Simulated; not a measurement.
# A series in volume scale on Sb

Results calculated with an electronic-structure code, not measured. Periodic Kohn-Sham DFT of a crystal at fixed atoms, scaled to volume_scale times the given cell; pressure positive in compression, energy less spherical unpolarised free atoms, largest_vzz the field gradient of largest size among the nuclei.

The cell before it is scaled or strained (space group P6_3/mmc, No. 194):
```
CELL_PARAMETERS angstrom
3.36900 0.00000 0.00000
-1.68450 2.91760 0.00000
0.00000 0.00000 5.33000
ATOMIC_POSITIONS crystal
Sb 0.33333 0.66667 0.25000
Sb 0.66667 0.33333 0.75000
```

Settings of every row: method all-electron LAPW; functional PBE; relativity scalar; k mesh 12x12x7; filling fermi-dirac; smearing width 0.05 eV; basis error target 0.5 meV/atom; nucleus gaussian.

Atom start moment: 0 on all atoms.

Limits: no spin-orbit coupling on heavy atoms.

| row | volume scale | V (Å³/atom) | energy less free atoms (eV/atom) | pressure (GPa) |
| --- | --- | --- | --- | --- |
| 1 | 0.94 | 24.624 | -3.7839 | 8.145 |
| 2 | 0.96 | 25.148 | -3.8074 | 6.273 |
| 3 | 0.98 | 25.671 | -3.8251 | 4.574 |
| 4 | 0.99 | 25.933 | -3.8319 | 3.784 |
| 5 | 1.01 | 26.457 | -3.8418 | 2.315 |
| 6 | 1.02 | 26.719 | -3.845 | 1.633 |
| 7 | 1.04 | 27.243 | ? | ? |
| 8 | 1.06 | 27.767 | -3.8476 | -0.775 |

Question: what energy less free atoms and pressure should row 7 give?

Worked fit of energy less free atoms. Take u = (V_r/V)^(2/3) − 1 with V_r = 25.933 Å³ an atom, which is twice the finite (Eulerian) strain; such expansions in the strain, on which the Birch-Murnaghan equation of state is built, carry the rest volume and the bulk modulus. The shown rows have u = 0.03513, 0.0207, 0.00679, 0, -0.01325, -0.01971, -0.04453. Least squares give energy less free atoms = −3.83188 + 0.9188 × u + 12.713 × u² eV/atom; a straight line predicts inner rows, each left out in turn, worse (root mean square 0.0068 against 4.4e-05 eV/atom). The rows lie off it by 0.0000, 0.0000, 0.0000, 0.0000, 0.0000, 0.0001, 0.0000. Its lowest point lies at u = -0.0361, or V = 27.4 Å³ an atom, and the curvature there gives the bulk modulus at fixed shape and fractions, B = (4/9)(1 + u)² E″(u)/V = 61.4 GPa. Letting shape and atoms relax would as a rule lower it, by much in layered, chain or molecular crystals. The withheld row has u = -0.03232, so the fit gives −3.83188 + 0.9188 × (-0.03232) + 12.713 × (-0.03232)² = -3.8483 eV/atom.

The calculation gave -3.8483 eV/atom. The fit meets it to the printed digit.

Worked fit of pressure. Take u = (V_r/V)^(2/3) − 1 with V_r = 25.933 Å³ an atom, which is twice the finite (Eulerian) strain; such expansions in the strain, on which the Birch-Murnaghan equation of state is built, carry the rest volume and the bulk modulus. The shown rows have u = 0.03513, 0.0207, 0.00679, 0, -0.01325, -0.01971, -0.04453. Least squares give pressure = 3.7843 + 114.542 × u + 273 × u² GPa; a straight line predicts inner rows, each left out in turn, worse (root mean square 0.15 against 0.00066 GPa). The rows lie off it by 0.000, 0.001, -0.001, 0.000, 0.000, 0.000, 0.000. The pressure vanishes at u = -0.0362, or V = 27.41 Å³ an atom, and there the bulk modulus at fixed shape and fractions is B = −V dP/dV = (2/3)(1 + u) dP/du = 60.9 GPa. Letting shape and atoms relax would as a rule lower it, by much in layered, chain or molecular crystals. The withheld row has u = -0.03232, so the fit gives 3.7843 + 114.542 × (-0.03232) + 273 × (-0.03232)² = 0.367 GPa.

The calculation gave 0.367 GPa. The fit meets it to the printed digit.

Run times: 8 timed runs behind this (inputs of 2 atoms) took 9.1 to 9.6 s of wall time each (median 9.3 s), on one thread of Intel Xeon 6975P-C (Granite Rapids). Launch command: `dft run input.yaml --threads 1 --pin off --max-ram 3072MiB --backend cpu --events-out ev --progress --plain --runs-dir out`. The hosts were shared, so the times are rough. The program was a development build.
